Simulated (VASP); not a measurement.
Ba2YCu3O6:

```
Ba Y Cu O
1.0
     3.86500    0.00000    0.00000
     0.00000    3.86500    0.00000
     0.00000    0.00000   11.85200
Ba Y Cu O
2 1 3 6
Direct
  0.50000 0.50000 0.19510
  0.50000 0.50000 0.80490
  0.50000 0.50000 0.50000
  0.00000 0.00000 0.00000
  0.00000 0.00000 0.36090
  0.00000 0.00000 0.63910
  0.50000 0.00000 0.37930
  0.00000 0.50000 0.37930
  0.50000 0.00000 0.62070
  0.00000 0.50000 0.62070
  0.00000 0.00000 0.15210
  0.00000 0.00000 0.84790
```

- Program: VASP 6.6.1
- Task: relaxation of cell and atoms
- Functional: LDA
- Potentials or basis: VASP PAW LDA potentials, release 64 (Ba_sv, Y_sv, Cu, O)
- Cutoff: 600 eV
- k mesh: 10 × 10 × 4
- Occupations: methfessel-paxton, width 0.1 eV
- Spin: no spin polarisation

At the start: pressure -6.5 GPa; volume 14.75 Å³/atom.

**Question.** Where does the relaxation end?

**Answer.** Over 16 steps the energy falls by 16.8 meV/atom and the volume is 13.99 Å³/atom (-5.2 %); space group P4/mmm (No. 123, to 0.05 Å).

Step by step:
| step | energy change (eV) | largest force (eV/Å) | pressure (GPa) | volume (Å³) |
| --- | --- | --- | --- | --- |
| 1 | 0.0000 | 0.3778 | -6.47 | 177.05 |
| 2 | -0.0849 | 0.6458 | 5.73 | 162.22 |
| 3 | -0.1955 | 0.1728 | -0.01 | 168.31 |
| 4 | -0.1987 | 0.0799 | -0.02 | 168.13 |
| 5 | -0.1987 | 0.0772 | -0.04 | 168.13 |
| 6 | -0.1999 | 0.0575 | 0.01 | 168.01 |
| 7 | -0.2004 | 0.0315 | 0.19 | 167.66 |
| 8 | -0.2008 | 0.0184 | 0.07 | 167.79 |
| 9 | -0.2009 | 0.0154 | 0.05 | 167.96 |
| 10 | -0.2008 | 0.0401 | -0.20 | 168.17 |
| 11 | -0.2009 | 0.0215 | -0.13 | 168.02 |
| 12 | -0.2009 | 0.0170 | -0.07 | 167.99 |
| 13 | -0.2010 | 0.0143 | -0.04 | 167.98 |
| 14 | -0.2010 | 0.0159 | -0.02 | 167.98 |
| 15 | -0.2011 | 0.0102 | 0.06 | 167.94 |
| 16 | -0.2011 | 0.0058 | 0.10 | 167.91 |

Final structure:
```cif
data_structure
_symmetry_space_group_name_H-M 'P 1'
_symmetry_Int_Tables_number 1
_cell_length_a 3.7929
_cell_length_b 3.7929
_cell_length_c 11.6717
_cell_angle_alpha 90.000
_cell_angle_beta 90.000
_cell_angle_gamma 90.000
_cell_volume 167.91
loop_
_atom_site_label
_atom_site_type_symbol
_atom_site_fract_x
_atom_site_fract_y
_atom_site_fract_z
_atom_site_occupancy
Ba1 Ba 0.50000 0.50000 0.19503 1
Ba2 Ba 0.50000 0.50000 0.80497 1
Y1 Y 0.50000 0.50000 0.50000 1
Cu1 Cu 0.00000 0.00000 0.00000 1
Cu2 Cu 0.00000 0.00000 0.36356 1
Cu3 Cu 0.00000 0.00000 0.63644 1
O1 O 0.50000 0.00000 0.37875 1
O2 O 0.00000 0.50000 0.37875 1
O3 O 0.50000 0.00000 0.62125 1
O4 O 0.00000 0.50000 0.62125 1
O5 O 0.00000 0.00000 0.15194 1
O6 O 0.00000 0.00000 0.84806 1
```

Caveat: the run has no spin polarisation.

Timing: the LDA cell relaxation behind this (12 atoms in its input) took 39 min on 4 MPI ranks of Intel Xeon Platinum 8488C (Sapphire Rapids). The command was `mpirun -np 4 vasp_std > vasp.out`. The host was shared, so the time is rough.
